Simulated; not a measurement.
**SiO₂: competing structures**

Theory: DFT PBE+D3(BJ), scalar-relativistic, plane waves, PAW. All cells share a 420 eV cutoff and Γ-centred k meshes spaced at most about 0.3 Å⁻¹ (2π included). No spin polarisation.

The zero of energy is the elements' standard structures at the same level (O₂ as a molecule); no fitted shifts are applied.

All energies are static (0 K, no zero-point motion). Larger cells and other orderings weren't all tried, so the list isn't exhaustive. Kohn–Sham gaps at this level usually fall short of measured ones.

Invented guesses and database cells were relaxed alike, and ends that match in structure were merged. ΔE counts from the first row. Coordination counts O atoms around Si (those within 1.25 times the shortest such distance or 1.15 times the sum of covalent radii; a plus sign parts nearer from farther groups). The ends were matched against large subsets of the Crystallography Open Database and the Materials Project, so a missing match doesn't prove that a structure is unreported.

| # | reached from | type and space group | atoms | Å³/atom | coordination | ΔE (meV/atom) | gap on mesh (eV) | in databases | checks |
| --- | --- | --- | --- | --- | --- | --- | --- | --- | --- |
| 1 | a cell as deposited in COD | P3_221 (No. 154) | 9 | 12.6 | Si 4 | 0 | 5.83 | COD | - |
| 2 | sheets of the MnO2 type stacked in turn | Cmcm (No. 63) | 6 | 9.9 | Si 5 | 219 | 5.27 | no match | no imaginary mode at Γ (other wave vectors untested) |
| 3 | a relaxed cell, shaken at random and relaxed again | P-4m2 (No. 115) | 3 | 11.2 | Si 4 | 230 | 5.09 | no match | no imaginary mode at Γ (other wave vectors untested) |
| 4 | close-packed anion layers stacked AB, repeated with a shift to C | cadmium chloride, R-3m (No. 166) | 3 | 9.5 | Si 6 | 270 | 6.17 | no match | no imaginary mode on a 4×4×2 q mesh |
| 5 | close-packed anion layers stacked AB | cadmium iodide, P-3m1 (No. 164) | 3 | 9.6 | Si 6 | 272 | 6.15 | no match | no imaginary mode on a 3×3×2 q mesh |
| 6 | sheets of the CuCl2 type stacked in turn | P-3m1 (No. 164) | 6 | 9.9 | Si 6 | 275 | 6.19 | no match | - |
| 7 | a cell as deposited in COD | Ibam (No. 72) | 6 | 13.0 | Si 4 | 402 | 4.82 | COD | - |
| 8 | close-packed anion layers stacked AB, changed on relaxing | P-6m2 (No. 187) | 3 | 9.3 | Si 2+3 | 585 | 1.77 | no match | - |
| 9 | close-packed anion layers stacked AA, repeated with a shift to B | 3R molybdenite, R3m (No. 160) | 3 | 9.7 | Si 6 | 1030 | 3.14 | no match | - |
| 10 | close-packed anion layers stacked AB, repeated with a shift to C | R3m (No. 160) | 3 | 10.4 | Si 1+3 | 1154 | 0.10 | no match | - |

The lowest: Space group P3_221 (No. 154), trigonal, a = 4.915 Å, c = 5.422 Å. Around Si lie 4 O at 1.62–1.63 Å; O has 2 Si at 1.62–1.63 Å. Its energy over the elements is −2.808 eV/atom. It is a structure that the Crystallography Open Database (COD) lists.

```cif
data_structure
_symmetry_space_group_name_H-M 'P3_221'
_symmetry_Int_Tables_number 154
_cell_length_a 4.9153
_cell_length_b 4.9153
_cell_length_c 5.4221
_cell_angle_alpha 90.000
_cell_angle_beta 90.000
_cell_angle_gamma 120.000
_cell_volume 113.45
loop_
_atom_site_label
_atom_site_type_symbol
_atom_site_symmetry_multiplicity
_atom_site_Wyckoff_symbol
_atom_site_fract_x
_atom_site_fract_y
_atom_site_fract_z
_atom_site_occupancy
Si1 Si 3 a 0.46612 0.00000 0.66667 1
O1 O 6 c 0.27398 0.41015 0.22023 1
```

The second: Space group Cmcm (No. 63), orthorhombic, a = 2.884 Å, b = 11.541 Å, c = 3.561 Å. Si is surrounded by 5 O at 1.65–1.82 Å; around O on its first site lie 3 Si at 1.74–1.82 Å; around O on its second site lie 2 Si at 1.65 Å. Counting O atoms around Si, the first has Si 4 and the second has Si 5. Shaken at random and relaxed again, row 10 came back. Shaken at random and relaxed again, row 2 came back. Shaken at random and relaxed again, row 4 came back. Shaken at random and relaxed again, row 5 came back. Shaken at random and relaxed again, row 6 falls into row 4, 5 meV/atom lower, so it is a saddle point or a shallow minimum. Shaken at random and relaxed again, row 9 falls into row 3, 0.80 eV/atom lower, so it is a saddle point or a shallow minimum. Cells without such a test can be saddle points.

```cif
data_structure
_symmetry_space_group_name_H-M 'P 1'
_symmetry_Int_Tables_number 1
_cell_length_a 5.9478
_cell_length_b 5.9478
_cell_length_c 3.5607
_cell_angle_alpha 90.000
_cell_angle_beta 90.000
_cell_angle_gamma 151.939
_cell_volume 59.25
loop_
_atom_site_label
_atom_site_type_symbol
_atom_site_fract_x
_atom_site_fract_y
_atom_site_fract_z
_atom_site_occupancy
Si1 Si 0.90775 0.09225 0.75000 1
Si2 Si 0.09225 0.90775 0.25000 1
O1 O 0.94180 0.05820 0.25000 1
O2 O 0.33874 0.66126 0.75000 1
O3 O 0.05820 0.94180 0.75000 1
O4 O 0.66126 0.33874 0.25000 1
```

Some types were kept out of the candidates beforehand, so the set may lack a known form.
